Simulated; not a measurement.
# TaSe2

Method: PBE, scalar-relativistic; collinear spin; PAW, 420 eV, Γ-centred 10×10×2 mesh, 0.05 eV Gaussian smearing; PAW files: the program's generated set soft_2.

```yaml
crystal:
  lattice:
    - [3.47107, 0.00000, 0.00000]
    - [-1.73554, 3.00604, 0.00000]
    - [0.00000, 0.00000, 14.25979]
  atoms:
    - { symbol: Ta, position: [0.00000, 0.00000, 0.25000] }
    - { symbol: Ta, position: [0.00000, 0.00000, 0.75000] }
    - { symbol: Se, position: [0.33333, 0.66667, 0.13244] }
    - { symbol: Se, position: [0.66667, 0.33333, 0.63244] }
    - { symbol: Se, position: [0.33333, 0.66667, 0.36756] }
    - { symbol: Se, position: [0.66667, 0.33333, 0.86756] }
```

The chain of runs began from a cell as deposited in COD, expanded in volume. The relaxation kept the space group but changed the cell's proportions, one axis by 7 % at equal volume, so the results may not describe the measured structure. The database's entry of this formula in the relaxed cell's space group, P6_3/mmc, has axes of 3.430 × 3.430 × 12.710 Å and 21.58 Å³/atom (1965), the relaxed one 3.471 × 3.471 × 14.260 Å and 24.80.

Magnetic state: weakly polarised, site spin moments Ta -0.06 μB.

The cell above was scaled in volume, and shape and atoms were relaxed at each volume within its symmetry. Energies are counted from the cell above.

The cell is relaxed to zero pressure at this level.

| V (Å³/atom) | ΔE (meV/atom) | P (GPa) | largest moment (μB) |
| --- | --- | --- | --- |
| 23.43 | 1.9 | 0.51 | 0.06 |
| 23.81 | 0.9 | 0.32 | 0.06 |
| 24.30 | 0.2 | 0.14 | 0.06 |
| 24.80 | 0.0 | 0.01 | 0.06 |
| 25.29 | 0.1 | -0.01 | 0.06 |
| 25.79 | ? | ? | ? |
| 26.53 | 0.7 | -0.05 | 0.07 |
| 27.28 | 1.3 | -0.06 | 0.07 |

Problem. Fill in the withheld row.

Solution. ΔE (meV/atom): 0.3, P (GPa): -0.07, largest moment (μB): 0.07.

Problem. Can a bulk modulus be trusted from these points?

Solution. No. The energies are smooth (scatter 0.02 meV/atom), but the pressures don't fall steadily as the cell grows, and the fit's B0′ of 21.1 is out of the usual range: the curve is too flat or too lopsided over this range, as for soft or weakly bound crystals, and a third-order form can't fix it.

The fit puts its minimum at 24.96 Å³/atom, 0.7 % over the cell above, so zero pressure fixes the volume only loosely here.

These numbers lack spin–orbit coupling. The run wasn't fully tested for a lower electronic state. So small a moment in a metal hangs on mesh and smearing, and semilocal functionals can overstate it, so the real crystal may have none. Site moments are of spin, integrated over atomic spheres. The structure is built of weakly bound layers, and this functional has no dispersion term, so their spacing and all that hangs on it (volume, the soft elastic constants, low modes, dielectric constants) are poorly given.

Run times: 8 of the runs behind this (inputs of 6 atoms) needed 57 to 80 s of wall time each (median 69 s), on 4 threads of Intel Xeon Platinum 8259CL (Skylake/Cascade Lake). Launch command: `dft run input.yaml --threads 4 --pin off --max-ram 7168MiB --backend cpu --events-out ev --progress --plain --runs-dir out`. The hosts were shared, so the times are rough. The program was a development build.
